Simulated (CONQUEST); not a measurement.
**GaAs under changes of volume**

One of the cells (22.590 Å³/atom); the others are scaled copies at fixed shape and fractional positions:

```
As Ga
1.0
     3.99777    0.00000    0.00000
     0.00000    3.99777    0.00000
     0.00000    0.00000    5.65370
As Ga
2 2
Cartesian
  0.0000 1.9989 1.4134
  1.9989 0.0000 4.2403
  0.0000 0.0000 0.0000
  1.9989 1.9989 2.8268
```

```yaml
Program: CONQUEST 1.3
Functional: PBEsol
Potentials_or_basis: PseudoDojo NC PBEsol, DZP, grid of 40 × 40 × 60 points
k_mesh: 7 × 7 × 5
Occupations: fermi-dirac, width 0.05 eV
Spin: no spin polarisation
```

| volume (Å³/atom) | energy over the lowest point (meV/atom) | pressure (GPa) | gap on the mesh (eV) |
| --- | --- | --- | --- |
| 21.234 | ? | ? | ? |
| 21.686 | 14.69 | 4.0 | 0.82 |
| 22.138 | 5.64 | 2.4 | 0.65 |
| 22.590 | 0.76 | 1.0 | 0.48 |
| 23.041 | 0.00 | -0.5 | 0.33 |
| 23.493 | 3.46 | -1.9 | 0.18 |
| 23.945 | 10.21 | -2.9 | none |

**Question.** What does the run at 21.234 Å³/atom give?

**Answer.** Energy over the lowest point 28.89 meV/atom; pressure 6.2 GPa; gap on the mesh 1.00 eV.

Worked out: A Birch-Murnaghan fit of order 3 (a polynomial in V^(-2/3)) to the other rows has its minimum at 22.89 Å³/atom with B0 = V·E''(V) = 71 GPa (rough, since the energies scatter). It gives 28.44 meV/atom at 21.234 Å³/atom, against the run's 28.89, and -dE/dV = 5.7 GPa, against 6.2.

Energies are extrapolated to zero smearing.

Caveats: the basis of atomic orbitals isn't converged, which shifts pressures, moduli and gaps; an odd mesh through Γ misses points on the zone boundary, where band edges often lie (some runs); the run breaks the cell's symmetry a little (some runs). Spin-orbit coupling on As, Ga is left out.

A gap of «none» marks a metal or a gap under the smearing width.

Cost: 7 timed runs behind this (PBEsol equation of state) took 55 to 65 s of wall time each (median 57 s), on one thread of Intel Xeon Platinum 8488C (Sapphire Rapids). Launch command: `Conquest`. The hosts were shared, so the times are rough.
